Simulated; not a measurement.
What a change of settings does to a run on Au

The cell comes from COD entry 9013036, which wasn't checked; take it as a given geometry. It was measured hot, at 574 K.

First run: DFT, PBE, PAW with the program's default frozen-core files, scalar-relativistic.

Command: `dft run input.yaml --threads 1 --pin off --max-ram 2048MiB --backend cpu --events-out ev --progress --plain --runs-dir out` The run took 4.9 s on 1 thread of Arm Neoverse V2 (shared host), peak memory 0.34 GiB.

```yaml
crystal:
  lattice:
    - [0.0, 2.0455, 2.0455]
    - [2.0455, 0.0, 2.0455]
    - [2.0455, 2.0455, 0.0]
  atoms:
    - { symbol: Au, position: [0.0, 0.0, 0.0] }
kpoints:
  mp_grid: { grid: [14, 14, 14] }
  band_path:
    path:
      - [0.0, 0.0, 0.0]
      - [0.5, 0.0, 0.5]
      - [0.625, 0.25, 0.625]
      - [0.375, 0.375, 0.75]
      - [0.0, 0.0, 0.0]
      - [0.5, 0.5, 0.5]
      - [0.5, 0.25, 0.75]
      - [0.5, 0.0, 0.5]
    npoints: 14
scf:
  occupations: { method: fermi_dirac, width: 0.08 }
hamiltonian:
  xc: pbe
  pseudopotentials: { kind: paw }
output:
  forces: true
  stress: true
  eigenvalues: true
  efg: { contact_densities: true }
  populations: true
  bader: true
  dos: { projected: true, de: 0.2, e_range: [-14, 8] }
  write_density: true
  write_potential: true
  elf: true
  volumetric_format: npy
```

Result: converged; pressure 7.83 GPa; 6 SCF iterations.

No spin–orbit coupling, which matters for the heavy atoms here.

The input is then changed:

```diff
@@ -21,4 +21,5 @@
 scf:
   occupations: { method: fermi_dirac, width: 0.08 }
+  convergence: { dr2_threshold: 0.0001 }
 hamiltonian:
   xc: pbe
@@ -30,6 +31,4 @@
   efg: { contact_densities: true }
   populations: true
-  bader: true
-  dos: { projected: true, de: 0.2, e_range: [-14, 8] }
   write_density: true
   write_potential: true
```

Predict the outcome of the changed run.

It converged; energy at zero smearing 0.0 meV/atom from the first run; pressure 7.83 GPa; 6 SCF iterations.
